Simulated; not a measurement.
# How the vibrations of ZnS change with volume

Method: DFT PBEsol, scalar-relativistic, plane waves, PAW. Cutoff 420 eV, 10×10×10 k-points (Γ-centred), fixed occupations. No spin polarisation. Phonons by linear response, acoustic sum rule imposed.

Relaxed structure:
```
Zn S
1.0
     0.00000    2.67826    2.67826
     2.67826    0.00000    2.67826
     2.67826    2.67826    0.00000
Zn S
1 1
Direct
  0.00000 0.00000 0.00000
  0.75000 0.75000 0.75000
```

Cells at 0.98 and 1.02 times the equilibrium volume were relaxed in shape and atoms as far as symmetry leaves them free; γ = −d ln ν / d ln V, modes matched by rank.

Task: Give the optical frequencies at Γ without the LO field (cm⁻¹) at the three volumes and the mode Grüneisen parameters.

Result:
| 0.98 V | V | 1.02 V | γ | degeneracy |
| --- | --- | --- | --- | --- |
| 289 | 279 | 269 | 1.76 | 3 |

Task: What pressures hold the two strained cells, and what bulk modulus follows?

Result: 1.67 GPa at 0.98 V and -1.50 GPa at 1.02 V, so B = −dP/d ln V ≈ 79 GPa.

Task: How does the gap respond?

Result: It is 2.17, 2.09 and 2.00 eV at 0.98, 1 and 1.02 V: dE_g/d ln V = -4.3 eV.

Task: And the dielectric constants (a third of the trace)?

Result: ε∞: 6.09, 6.09, 6.10; ε0: 8.8, 9.0, 9.2, in order of rising volume.

Time and hardware: 6 of the runs behind this needed 2.5 to 91 s of wall time each (median 43 s), on one thread of AMD EPYC 7R43 (Zen 3) or Intel Xeon Platinum 8259CL (Skylake/Cascade Lake). The hosts were shared, and the program was a development build.
